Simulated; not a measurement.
A run of the program is set up as follows.

input.yaml

```yaml
crystal:
  lattice:
    - [0.0, 3.08, 3.08]
    - [3.08, 0.0, 3.08]
    - [3.08, 3.08, 0.0]
  atoms:
    - { symbol: Te, position_ang: [3.08, 3.08, 3.08] }
    - { symbol: In, position_ang: [0.0, 0.0, 0.0] }
hamiltonian:
  xc: r2scan
  pseudopotentials: { kind: paw, core: large }
  dispersion: rvv10
kpoints:
  mp_grid: { grid: [8, 8, 8] }
scf:
  occupations: { method: methfessel_paxton, width: 0.1 }
  initial_density: { chi_scale: 0.1 }
output:
  forces: true
  stress: true
  eigenvalues: true
basis:
  ecutrho_ratio: 8
```

Potentials or basis: built-in PAW large core.

Launch:

```console
$ dft run input.yaml --threads 1 --pin off --max-ram 2560MiB --backend cpu --events-out ev --progress --plain --runs-dir out
```

What does it give for the pressure?

0.8 GPa.

Estimate the band gap on the k mesh.

none (metal or under the smearing width).

Caveat: this set keeps more shells in the core, which shifts pressures and gaps; pairwise dispersion overbinds metals, which lowers pressure and volume; the PAW data sets come from PBE, with cores solved anew for the run's functional, which leaves a small shift of forces and pressure. The run has no spin-orbit coupling, so splittings on Te are missing.

The run behind this (2 atoms in its input) took 12 s on one thread of Arm Neoverse V1, with a peak memory of 0.71 GiB. The host was shared, and the program was a development build.
